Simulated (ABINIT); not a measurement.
HfPbO3:

```
Pb Hf O
1.0
     4.15548    0.00000    0.00000
     0.00000    4.15548    0.00000
     0.00000    0.00000    4.15548
Pb Hf O
1 1 3
Cartesian
  0.0000 0.0000 0.0000
  2.0777 2.0777 2.0777
  2.0777 2.0777 0.0000
  2.0777 0.0000 2.0777
  0.0000 2.0777 2.0777
```

The cell comes from a database or a generator and needn't be the stable form of this composition.

- Program: ABINIT 10.8.3 (patched build)
- Task: relaxation of cell and atoms
- Functional: LDA
- Potentials or basis: JTH PAW LDA v2.0
- Cutoff: 626 eV
- k mesh: 5 × 5 × 5
- Occupations: fermi-dirac, width 0.05 eV
- Spin: no spin polarisation

At the start: pressure -10.2 GPa; volume 14.35 Å³/atom.

How do energy, volume and symmetry change on relaxing?

Over 5 steps the energy falls by 28.3 meV/atom and the volume is 13.51 Å³/atom (-5.9 %); space group Pm-3m (No. 221, to 0.05 Å).

Step by step:
| step | energy change (eV) | largest force (eV/Å) | pressure (GPa) | volume (Å³) |
| --- | --- | --- | --- | --- |
| 1 | 0.0000 | 0.0000 | -10.18 | 71.76 |
| 2 | -0.1075 | 0.0000 | -5.26 | 69.55 |
| 3 | -0.1413 | 0.0000 | 0.49 | 67.37 |
| 4 | -0.1416 | 0.0000 | -0.02 | 67.55 |
| 5 | -0.1416 | 0.0000 | 0.00 | 67.54 |

Final structure:
```cif
data_structure
_symmetry_space_group_name_H-M 'P 1'
_symmetry_Int_Tables_number 1
_cell_length_a 4.0725
_cell_length_b 4.0725
_cell_length_c 4.0725
_cell_angle_alpha 90.000
_cell_angle_beta 90.000
_cell_angle_gamma 90.000
_cell_volume 67.54
loop_
_atom_site_label
_atom_site_type_symbol
_atom_site_fract_x
_atom_site_fract_y
_atom_site_fract_z
_atom_site_occupancy
Pb1 Pb 0.00000 0.00000 0.00000 1
Hf1 Hf 0.50000 0.50000 0.50000 1
O1 O 0.50000 0.50000 0.00000 1
O2 O 0.50000 0.00000 0.50000 1
O3 O 0.00000 0.50000 0.50000 1
```

A run of the LDA cell relaxation behind this (5 atoms in its input) needed 3.1 min of wall time on one thread of Arm Neoverse V2. The command was `abinit run.abi > log 2>&1`. The host was shared with other jobs, which can slow a run.
